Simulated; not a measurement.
**Notes on ScCuO2**

```
Cu Sc O
1.0
     3.23623    0.00000    0.00000
    -1.61812    2.80266    0.00000
     0.00000    0.00000   11.40996
Cu Sc O
2 2 4
Direct
  0.33330 0.66670 0.25000
  0.66660 0.33330 0.75000
  0.00000 0.00000 0.00000
  0.00000 0.00000 0.50000
  0.33330 0.66670 0.08994
  0.66660 0.33330 0.58994
  0.33330 0.66670 0.41006
  0.66670 0.33340 0.91006
```

Method: r2SCAN, collinear spin; PAW, plane waves to 500 eV, 8×8×2 Γ-centred mesh, fermi-dirac occupations (width 0.0211 eV), atoms fixed.

The state carries no moments; the state need not be the lowest.

Question: How is the charge shared?

Answer: Bader charges in e: Sc +2.10, Cu +0.58, O -1.34. In the mean Sc gives up most and O takes most.

Question: Which atom feels the largest force, and which way?

Answer: The largest is on O5 (and as large on other atoms): 0.16 eV/Å, components (0.00, 0.00, -0.16). It makes 180° with the line to a nearest neighbour, Cu1 at 1.83 Å, pointing away from it.

Question: Is the cell too large or too small?

Answer: The pressure is -2.6 GPa (compression positive), so with the atoms held at these fractions the cell would first shrink.

Question: Metal or insulator? Give the gap.

Answer: The gap is 2.55 eV, indirect or between spins (the least direct gap found is 2.56 eV).

Origin: a database entry at a rescaled volume. Caveats: the input typed no starting moments.

Run time: the run behind this (8 atoms in its input) took 3.8 min of wall time on one thread (processor not recorded). The program was a development build.
